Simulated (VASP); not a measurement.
Crystal: TiRu.

```
Ti Ru
1.0
     3.06700    0.00000    0.00000
     0.00000    3.06700    0.00000
     0.00000    0.00000    3.06700
Ti Ru
1 1
Direct
  0.50000 0.50000 0.50000
  0.00000 0.00000 0.00000
```

```yaml
Program: VASP 6.6.1
Task: relaxation of cell and atoms
Functional: LDA
Potentials_or_basis: VASP PAW LDA potentials, release 64 (Ti_sv, Ru_pv)
Cutoff: 600 eV
k_mesh: 6 × 6 × 6
Occupations: gaussian, width 0.1 eV
Spin: no spin polarisation
```

At the start: pressure -9.9 GPa; volume 14.42 Å³/atom.

Problem. How do energy, volume and symmetry change on relaxing?

Solution. Over 3 steps the energy falls by 20.0 meV/atom and the volume is 13.82 Å³/atom (-4.2 %); space group Pm-3m (No. 221, to 0.05 Å).

The path:
| step | energy change (eV) | largest force (eV/Å) | pressure (GPa) | volume (Å³) |
| --- | --- | --- | --- | --- |
| 1 | 0.0000 | 0.0000 | -9.90 | 28.85 |
| 2 | 0.1357 | 0.0000 | 26.22 | 25.28 |
| 3 | -0.0400 | 0.0000 | -0.32 | 27.64 |

Final structure:
```
Ti Ru
1.0
     3.02355    0.00000    0.00000
     0.00000    3.02355    0.00000
     0.00000    0.00000    3.02355
Ti Ru
1 1
Direct
  0.50000 0.50000 0.50000
  0.00000 0.00000 0.00000
```

Time and hardware: the LDA cell relaxation behind this (2 atoms in its input) took 17 s of wall time on one MPI rank of Intel Xeon 6975P-C (Granite Rapids). The command was `mpirun -np 1 vasp_std > vasp.out`. The host was shared with other jobs.
